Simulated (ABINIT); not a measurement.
# SnAs (Fm-3m) in ABINIT: reference runs

Aim: a first look at SnAs with PBE, on the cell as given and on a disturbed one.

Program: ABINIT 10.8.3 (patched build). These are calculated values, not measurements. Logs are shortened: lines on timing, memory, paths and dates and some standing lists are left out, and cuts for length are marked. The log counts tension as positive stress, the text compression.

**1. Starting point**

The structure is cubic, space group Fm-3m (No. 225). Conventional cell: a = 5.681 Å, b = 5.681 Å, c = 5.681 Å, α = 90.00°, β = 90.00°, γ = 90.00°. Sn (site symmetry m-3m) is surrounded by 6 As at 2.84 Å. Around As (site symmetry m-3m) lie 6 Sn at 2.84 Å.

**2. Single point, PBE**

Input file run.abi:

```
# Pseudopotentials
pp_dirpath "./"
pseudos "Sn.GGA_PBE-JTH.xml, As.GGA_PBE-JTH.xml"

# Structure
acell 7.5911689717 7.5911689717 7.5911689717
rprim
     0.0000000000     0.7071067812     0.7071067812
     0.7071067812     0.0000000000     0.7071067812
     0.7071067812     0.7071067812     0.0000000000
ntypat 2
znucl 50 33
natom 2
typat 1 2
xred
     0.0000000000     0.0000000000     0.0000000000
     0.5000000000     0.5000000000     0.5000000000

# Plane-wave basis
ecut 22.0
pawecutdg 44.0

# k points
kptopt 1
ngkpt 8 8 8
nshiftk 1
shiftk 0.0 0.0 0.0

# Exchange and correlation
ixc 11

# Bands and occupations
nband 19
occopt 3
tsmear 0.05 eV

# SCF cycle
nstep 100
tolvrs 1.0e-9

# Output
iomode 3
prtwf 0
prtden 0
prteig 0
prtebands 0
```

Potentials or basis: JTH PAW PBE v2.0.

Started as:

```sh
$ abinit run.abi > log 2>&1
```

run.abo:

```text
.Version 10.8.3 of ABINIT
 Symmetries : space group Fm -3 m (#225); Bravais cF (face-center cubic)
================================================================================
 Values of the parameters that define the memory need of the present run
     intxc =       0    ionmov =       0      iscf =      17    lmnmax =      18
     lnmax =       6     mgfft =      36  mpssoang =       3    mqgrid =    3001
     natom =       2  nloc_mem =       2    nspden =       1   nspinor =       1
    nsppol =       1      nsym =      48    n1xccc =       1    ntypat =       2
    occopt =       3   xclevel =       2
       mpw =        1540          nfft =       46656          nkpt =          29
 PAW method is used; the additional fine FFT grid is defined by:
   mgfftf=        48    nfftf =    110592
================================================================================
================================================================================

--------------------------------------------------------------------------------
------------- Echo of variables that govern the present computation ------------
--------------------------------------------------------------------------------
 -outvars: echo values of preprocessed input variables --------
            acell      7.5911689717E+00  7.5911689717E+00  7.5911689717E+00 Bohr
              amu      1.18710000E+02  7.49215900E+01
             ecut      2.20000000E+01 Hartree
              ixc          11
         kptrlatt        8    0    0      0    8    0      0    0    8
          kptrlen      6.07293518E+01
            natom           2
            nband          19
            ngfft          36      36      36
          ngfftdg          48      48      48
             nkpt          29
            nstep         100
             nsym          48
           ntypat           2
           occopt           3
        pawecutdg      4.40000000E+01 Hartree
         pawxcdev           0
           prtden           0
        prtebands           0
           prteig           0
            prtwf           0
            rprim      0.0000000000E+00  7.0710678120E-01  7.0710678120E-01
                       7.0710678120E-01  0.0000000000E+00  7.0710678120E-01
                       7.0710678120E-01  7.0710678120E-01  0.0000000000E+00
          spgroup         225
           tolvrs      1.00000000E-09
           tsmear      1.83746611E-03 Hartree
            typat      1  2
           useylm           1
           xangst      0.0000000000E+00  0.0000000000E+00  0.0000000000E+00
                       2.8404999981E+00  2.8404999981E+00  2.8404999981E+00
            xcart      0.0000000000E+00  0.0000000000E+00  0.0000000000E+00
                       5.3677670571E+00  5.3677670571E+00  5.3677670571E+00
             xred      0.0000000000E+00  0.0000000000E+00  0.0000000000E+00
                       5.0000000000E-01  5.0000000000E-01  5.0000000000E-01
            znucl       50.00000   33.00000

================================================================================

 chkinp: Checking input parameters for consistency.

================================================================================
== DATASET  1 ==================================================================

--- !DatasetInfo
iteration_state: {dtset: 1, }
dimensions: {natom: 2, nkpt: 29, mband: 19, nsppol: 1, nspinor: 1, nspden: 1, mpw: 1540, }
cutoff_energies: {ecut:  22.0, pawecutdg:  44.0, }
electrons: {nelect:   2.90000000E+01, charge:   0.00000000E+00, occopt:   3.00000000E+00, tsmear:   1.83746611E-03, }
meta: {optdriver: 0, ionmov: 0, optcell: 0, iscf: 17, paral_kgb: 0, }
...

 Exchange-correlation functional for the present dataset will be:
  GGA: Perdew-Burke-Ernzerhof functional - ixc=11
  J.P.Perdew, K.Burke, M.Ernzerhof, PRL 77, 3865 (1996)

 Real(R)+Recip(G) space primitive vectors, cartesian coordinates (Bohr,Bohr^-1):
 R(1)=  0.0000000  5.3677671  5.3677671  G(1)= -0.0931486  0.0931486  0.0931486
 R(2)=  5.3677671  0.0000000  5.3677671  G(2)=  0.0931486 -0.0931486  0.0931486
 R(3)=  5.3677671  5.3677671  0.0000000  G(3)=  0.0931486  0.0931486 -0.0931486
 Unit cell volume ucvol=  3.0932212E+02 bohr^3
 Angles (23,13,12)=  6.00000000E+01  6.00000000E+01  6.00000000E+01 degrees

 Coarse grid specifications (used for wave-functions):

 getcut: wavevector=  0.0000  0.0000  0.0000  ngfft=  36  36  36
         ecut(hartree)=     22.000   => boxcut(ratio)=   2.24604

 getcut : COMMENT -
  Note that boxcut > 2.2 ; recall that boxcut=Gcut(box)/Gcut(sphere) = 2
  is sufficient for exact treatment of convolution.
  Such a large boxcut is a waste : you could raise ecut
  e.g. ecut=   27.745812 Hartrees makes boxcut=2

 Fine grid specifications (used for densities):

[... 42 lines left out ...]
 ETOT 11  -183.58531543364    -2.922E-11 7.212E-05 3.793E-10

 At SCF step   11       nres2   =  3.79E-10 < tolvrs=  1.00E-09 =>converged.

 Cartesian components of stress tensor (hartree/bohr^3)
  sigma(1 1)= -1.66571983E-04  sigma(3 2)=  0.00000000E+00
  sigma(2 2)= -1.66571983E-04  sigma(3 1)=  0.00000000E+00
  sigma(3 3)= -1.66571983E-04  sigma(2 1)=  0.00000000E+00

--- !ResultsGS
iteration_state: {dtset: 1, }
comment   : Summary of ground state results
lattice_vectors:
- [  0.0000000,   5.3677671,   5.3677671, ]
- [  5.3677671,   0.0000000,   5.3677671, ]
- [  5.3677671,   5.3677671,   0.0000000, ]
lattice_lengths: [   7.59117,    7.59117,    7.59117, ]
lattice_angles: [ 60.000,  60.000,  60.000, ] # degrees, (23, 13, 12)
lattice_volume:   3.0932212E+02
convergence: {deltae: -2.922E-11, res2:  3.793E-10, residm:  7.212E-05, diffor: null, }
etotal    :  -1.83585315E+02
entropy   :   0.00000000E+00
fermie    :   2.49009811E-01
cartesian_stress_tensor: # hartree/bohr^3
- [ -1.66571983E-04,   0.00000000E+00,   0.00000000E+00, ]
- [  0.00000000E+00,  -1.66571983E-04,   0.00000000E+00, ]
- [  0.00000000E+00,   0.00000000E+00,  -1.66571983E-04, ]
pressure_GPa:   4.9007E+00
xred      :
- [  0.0000E+00,   0.0000E+00,   0.0000E+00, Sn]
- [  5.0000E-01,   5.0000E-01,   5.0000E-01, As]
cartesian_forces: # hartree/bohr
- [ -0.00000000E+00,  -0.00000000E+00,  -0.00000000E+00, ]
- [ -0.00000000E+00,  -0.00000000E+00,  -0.00000000E+00, ]
force_length_stats: {min:   0.00000000E+00, max:   0.00000000E+00, mean:   0.00000000E+00, }
...

 Integrated electronic density in atomic spheres:
 ------------------------------------------------
 Atom  Sphere_radius  Integrated_density
    1        2.51086         11.89844648
    2        2.10392         12.62178598

================================================================================

 ----iterations are completed or convergence reached----

 Mean square residual over all n,k,spin=   20.333E-08; max=  72.116E-06
 reduced coordinates (array xred) for    2 atoms
       0.000000000000      0.000000000000      0.000000000000
       0.500000000000      0.500000000000      0.500000000000
 rms dE/dt=  0.0000E+00; max dE/dt=  0.0000E+00; dE/dt below (all hartree)
    1       0.000000000000      0.000000000000      0.000000000000
    2       0.000000000000      0.000000000000      0.000000000000

 cartesian coordinates (angstrom) at end:
    1      0.00000000000000     0.00000000000000     0.00000000000000
    2      2.84049999813891     2.84049999813891     2.84049999813891

 cartesian forces (hartree/bohr) at end:
    1     -0.00000000000000    -0.00000000000000    -0.00000000000000
    2     -0.00000000000000    -0.00000000000000    -0.00000000000000
 frms,max,avg= 0.0000000E+00 0.0000000E+00   0.000E+00  0.000E+00  0.000E+00 h/b

 cartesian forces (eV/Angstrom) at end:
    1     -0.00000000000000    -0.00000000000000    -0.00000000000000
    2     -0.00000000000000    -0.00000000000000    -0.00000000000000
 frms,max,avg= 0.0000000E+00 0.0000000E+00   0.000E+00  0.000E+00  0.000E+00 e/A
 length scales=  7.591168971700  7.591168971700  7.591168971700 bohr
              =  4.017073621212  4.017073621212  4.017073621212 angstroms
 Fermi (or HOMO) energy (hartree) =   0.24901   Average Vxc (hartree)=  -0.37811
 Eigenvalues (hartree) for nkpt=  29  k points:
 kpt#   1, nband= 19, wtk=  0.00195, kpt=  0.0000  0.0000  0.0000 (reduced coord)
  -1.05345   -1.05345   -1.05328   -1.05328   -1.05328   -0.54175   -0.54175   -0.54157
  -0.54157   -0.54157   -0.23914    0.15993    0.21013    0.21013    0.21013    0.45700
   0.45700    0.45700    0.47378
      occupation numbers for kpt#   1
   2.00000    2.00000    2.00000    2.00000    2.00000    2.00000    2.00000    2.00000
   2.00000    2.00000    2.00000    2.00000    2.00000    2.00000    2.00000    0.00000
   0.00000    0.00000    0.00000
 prteigrs : prtvol=0 or 1, do not print more k-points.

--- !EnergyTerms
iteration_state     : {dtset: 1, }
comment             : Components of total free energy in Hartree
kinetic             :  1.56865704361705E+01
hartree             :  5.61694106046879E+01
xc                  : -9.03161597066984E+00
Ewald energy        : -1.11215460703934E+02
psp_core            :  4.60857349718417E+00
local_psp           : -1.53690019260808E+02
PAW spherical_terms :  1.38875841791042E+01
internal            : -1.83584957218265E+02
'-kT*entropy'       : -3.49045796923175E-04
total_energy        : -1.83585306264062E+02
total_energy_eV     : -4.99561067783811E+03
...

--- !EnergyTermsDC
iteration_state     : {dtset: 1, }
comment             : '"Double-counting" decomposition of free energy'
band_energy         : -1.54925708889837E+01
Ewald energy        : -1.11215460703934E+02
psp_core            :  4.60857349718417E+00
xc_dc               : -5.78452896244752E+01
PAW spherical_terms : -3.64021866763072E+00
internal            : -1.83584966387840E+02
'-kT*entropy'       : -3.49045796923175E-04
total_energy_dc     : -1.83585315433637E+02
total_energy_dc_eV  : -4.99561092735495E+03
...

--- !EnergyTermsWithPAWCore
iteration_state     : {dtset: 1, }
comment             : 'Components of total free energy, including PAW core contributions'
Total energy        : -8.43831820417415E+03
Total energy DC     : -8.43831821334372E+03
Total energy (eV)   : -2.29618335920275E+05
Total energy DC (eV): -2.29618336169792E+05
...

 Cartesian components of stress tensor (hartree/bohr^3)
  sigma(1 1)= -1.66571983E-04  sigma(3 2)=  0.00000000E+00
  sigma(2 2)= -1.66571983E-04  sigma(3 1)=  0.00000000E+00
  sigma(3 3)= -1.66571983E-04  sigma(2 1)=  0.00000000E+00

-Cartesian components of stress tensor (GPa)         [Pressure=  4.9007E+00 GPa]
- sigma(1 1)= -4.90071694E+00  sigma(3 2)=  0.00000000E+00
- sigma(2 2)= -4.90071694E+00  sigma(3 1)=  0.00000000E+00
- sigma(3 3)= -4.90071694E+00  sigma(2 1)=  0.00000000E+00

== END DATASET(S) ==============================================================
================================================================================

 -outvars: echo values of variables after computation  --------
            acell      7.5911689717E+00  7.5911689717E+00  7.5911689717E+00 Bohr
           etotal     -1.8358531543E+02
            fcart     -0.0000000000E+00 -0.0000000000E+00 -0.0000000000E+00
                      -0.0000000000E+00 -0.0000000000E+00 -0.0000000000E+00
            rprim      0.0000000000E+00  7.0710678120E-01  7.0710678120E-01
                       7.0710678120E-01  0.0000000000E+00  7.0710678120E-01
                       7.0710678120E-01  7.0710678120E-01  0.0000000000E+00
           strten     -1.6657198320E-04 -1.6657198320E-04 -1.6657198320E-04
                       0.0000000000E+00  0.0000000000E+00  0.0000000000E+00
           xangst      0.0000000000E+00  0.0000000000E+00  0.0000000000E+00
                       2.8404999981E+00  2.8404999981E+00  2.8404999981E+00
             xred      0.0000000000E+00  0.0000000000E+00  0.0000000000E+00
                       5.0000000000E-01  5.0000000000E-01  5.0000000000E-01
 Calculation completed.
```

Wall time 43 s (1 thread of Intel Xeon Platinum 8259CL at 2.50GHz (Skylake/Cascade Lake), shared host); peak memory 0.13 GiB.

Results:

```yaml
Free_energy: -4995.6109 eV
Pressure: 4.9 GPa
Band_gap_on_the_k_mesh: none (metal or under the smearing width)
Valence_electrons_inside_the_program's_atomic_spheres: Sn 11.90; As 12.62
```

Levels at points of the mesh, in eV from the Fermi level:
```csv
k point,band 12,band 13,band 14,band 15,band 16,band 17,band 18,band 19
"(0.00, 0.00, 0.00)",-2.42,-1.06,-1.06,-1.06,5.66,5.66,5.66,6.12
"(0.50, 0.00, 0.00)",-8.53,-0.56,-0.56,0.98,1.44,1.44,2.58,10.04
"(0.50, 0.50, 0.00)",-5.90,-5.44,-3.32,-3.32,2.78,7.78,7.78,9.35
```

**3. Single point, PBE (atoms moved at random, drawn with an rms of 0.05 Å)**

Input file run.abi:

```
# Pseudopotentials
pp_dirpath "./"
pseudos "Sn.GGA_PBE-JTH.xml, As.GGA_PBE-JTH.xml"

# Structure
acell 3*1.0
rprim
     0.0000000000     5.3677670570     5.3677670570
     5.3677670570     0.0000000000     5.3677670570
     5.3677670570     5.3677670570     0.0000000000
ntypat 2
znucl 50 33
natom 2
typat 1 2
xred
     0.0111520000     0.0011350000    -0.0029710000
     0.5072290000     0.4953840000     0.4917620000
chkprim 0
chksymtnons 0
tolsym 1.0e-6

# Plane-wave basis
ecut 22.0
pawecutdg 44.0

# k points
kptopt 1
ngkpt 8 8 8
nshiftk 1
shiftk 0.0 0.0 0.0

# Exchange and correlation
ixc 11

# Bands and occupations
nband 19
occopt 3
tsmear 0.05 eV

# SCF cycle
nstep 100
tolvrs 1.0e-9

# Output
iomode 3
prtwf 0
prtden 0
prteig 0
prtebands 0
enunit 2
```

Potentials or basis: JTH PAW PBE v2.0.

Started as:

```sh
$ abinit run.abi > log 2>&1
```

Wall time 6 min (1 thread of Intel Xeon Platinum 8259CL at 2.50GHz (Skylake/Cascade Lake), shared host); peak memory 0.33 GiB.

Results (log left out):

```yaml
Free_energy: -4995.6090 eV
Pressure: 5.0 GPa
Largest_force: 0.095 eV/Å
Band_gap_on_the_k_mesh: none (metal or under the smearing width)
Valence_electrons_inside_the_program's_atomic_spheres: Sn 11.89; As 12.64
```

Forces on the atoms (eV/Å):
```
Sn  -0.061 -0.051 -0.052
As   0.061  0.051  0.052
```

Levels at points of the mesh, in eV from the Fermi level:
```tsv
k point	band 12	band 13	band 14	band 15	band 16	band 17	band 18	band 19
(0.00, 0.00, 0.00)	-2.43	-1.06	-1.06	-1.06	5.57	5.63	5.64	6.13
(0.50, 0.00, 0.00)	-8.53	-0.58	-0.57	0.98	1.45	1.46	2.58	10.03
(0.00, 0.50, 0.00)	-8.53	-0.58	-0.57	0.98	1.45	1.46	2.58	10.03
(0.50, 0.50, 0.00)	-5.93	-5.41	-3.33	-3.32	2.77	7.78	7.79	9.35
(0.00, 0.00, 0.50)	-8.53	-0.58	-0.57	0.98	1.45	1.46	2.58	10.03
(0.50, 0.00, 0.50)	-5.92	-5.41	-3.33	-3.32	2.76	7.78	7.79	9.35
(0.00, 0.50, 0.50)	-5.93	-5.40	-3.33	-3.32	2.77	7.78	7.79	9.35
(0.50, 0.50, 0.50)	-8.52	-0.57	-0.57	0.97	1.44	1.45	2.59	10.02
```
